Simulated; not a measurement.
**CeC2 (I4/mmm): equation of state**

The task here is to estimate one member of a computed series from the others.

Method: DFT PBE, scalar-relativistic, plane waves, PAW.

### The structure to begin with

It takes space group I4/mmm (No. 139, tetragonal). The conventional cell has a = 3.770 Å, b = 3.770 Å, c = 6.312 Å, α = 90.00°, β = 90.00°, γ = 90.00°. Ce (site symmetry 4/mmm) has 10 C at 2.50 to 2.75 Å as nearest neighbours. Around C (site symmetry 4mm) lie 1 C at 1.31 Å.

As a file:

```
Ce C
1.0
    -1.88507    1.88507    3.15598
     1.88507   -1.88507    3.15598
     1.88507    1.88507   -3.15598
Ce C
1 2
Cartesian
  0.0000 0.0000 0.0000
  0.0000 0.0000 2.5006
  0.0000 0.0000 3.8114
```

This cell comes from an earlier session at PBE: 14.953 Å³/atom at 0.00 GPa, on a 14×14×14 mesh.

Volume factors to run: 0.980, 1.020, 0.960, 1.040.

Set-up of the first run:

File input.yaml:

```yaml
crystal:
  lattice:
    - [-1.8724164977, 1.8724164977, 3.134797317]
    - [1.8724164977, -1.8724164977, 3.134797317]
    - [1.8724164977, 1.8724164977, -3.134797317]
  atoms:
    - { symbol: Ce, position: [0.0, 0.0, 0.0] }
    - { symbol: C, position: [0.396167962, 0.396167962, 0.0] }
    - { symbol: C, position: [0.603832038, 0.603832038, 0.0] }
basis:
  ecutwfc: 420
  ecutrho_ratio: 4
kpoints:
  mp_grid: { grid: [14, 14, 14] }
hamiltonian:
  xc: pbe
scf:
  occupations: { method: gaussian, width: 0.05 }
output:
  forces: true
  stress: true
  eigenvalues: true
relax:
  f_tol: 0.01
  max_steps: 40
  cell: { stress_tol: 0.1, fix: [volume] }
```

The run is started by

```console
> dft run input.yaml --threads 4 --pin off --max-ram 10240MiB --backend cpu --events-out ev --progress --plain --runs-dir out
```

Among the steps run: Volume × 0.980; At 1.020 of the relaxed volume; At 0.960 of the relaxed volume; Scaling the volume by 1.040.

One of the session's tables, all rows but one given; the rest of the session is left out.

It belongs to the step «The fit». 

```
volume (Å³/atom)  energy (meV/atom)  pressure (GPa)
          14.355               7.77            4.39
          14.654               1.83            2.06
          14.953               0.00            0.00
          15.252                  ?               ?
          15.551               6.82           -3.47
```

**Question.** Estimate the row for volume (Å³/atom) = 15.252.

Worked estimate for «energy (meV/atom)». A straight line through the neighbours (14.953, 0.00) and (15.551, 6.82) gives 0.00 + (6.82 − 0.00) × (15.252 − 14.953) / (15.551 − 14.953) = 3.41; a parabola fitted to 3 rows on both sides gives 1.66.

The run gave: energy (meV/atom): 1.80; pressure (GPa): -1.84. In «energy (meV/atom)» the line misses by +1.61 and the parabola by -0.14.

Wall time of the runs with 3 atoms in the input, where recorded: PBE fixed-volume relaxation (4 runs), 24 to 28 s each; PBE single point, 33 s. They ran on 4 threads of Intel Xeon Platinum 8259CL (Skylake/Cascade Lake). The times give a sense of scale, and aren't a controlled comparison. The hosts were shared with other jobs. The program was a development build.
